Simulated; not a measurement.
HfTe2:

```
Hf Te
1.0
     3.99240    0.00000    0.00000
    -1.99620    3.45752    0.00000
     0.00000    0.00000    7.03236
Hf Te
1 2
Cartesian
  0.0000 0.0000 0.0000
  1.9962 1.1525 5.2933
  0.0000 2.3050 1.7391
```

The cell is a database's computed one.

```yaml
Program: an electronic-structure code
Task: relaxation of cell and atoms
Functional: PBE
Dispersion: D3(BJ)
Potentials_or_basis: built-in PAW
Cutoff: "420 eV (not typed: the program's choice for these potentials)"
k_mesh: 8 × 8 × 4
Occupations: fermi-dirac, width 0.05 eV
Spin: no spin polarisation
```

At the start: volume 32.36 Å³/atom.

Problem. Where does the relaxation end?

Solution. It ends after 7 steps and the volume is 28.65 Å³/atom (-11.4 %); space group P-3m1 (No. 164, to 0.05 Å).

Step by step:
```
step  energy change (eV)  largest force (eV/Å)  volume (Å³)
   1              0.0000                0.2293        97.07
   2             -0.0541                0.4598        86.85
   3             -0.0890                0.1154        87.21
   4             -0.0963                0.0001        85.28
   5             -0.0972                0.0016        86.15
   6             -0.0973                0.0006        85.96
   7             -0.0955                0.0011        85.96
```

Final structure:
```
Hf Te
1.0
     3.89323    0.00000    0.00000
    -1.94661    3.37164    0.00000
     0.00000    0.00000    6.54894
Hf Te
1 2
Direct
  0.00000 0.00000 0.00000
  0.66667 0.33333 0.72720
  0.33333 0.66667 0.27280
```

Caveat: the plane-wave basis is chosen anew once the cell has moved, so the energies of steps on either side of that aren't comparable.

Timing: the PBE+D3(BJ) cell relaxation behind this (3 atoms in its input) needed 20 s on 2 threads of Arm Neoverse V1, with a peak memory of 0.44 GiB. The command was `dft run input.yaml --threads 2 --pin off --max-ram 5120MiB --backend cpu --events-out ev --progress --plain --runs-dir out`. The host was shared, and the program was a development build.
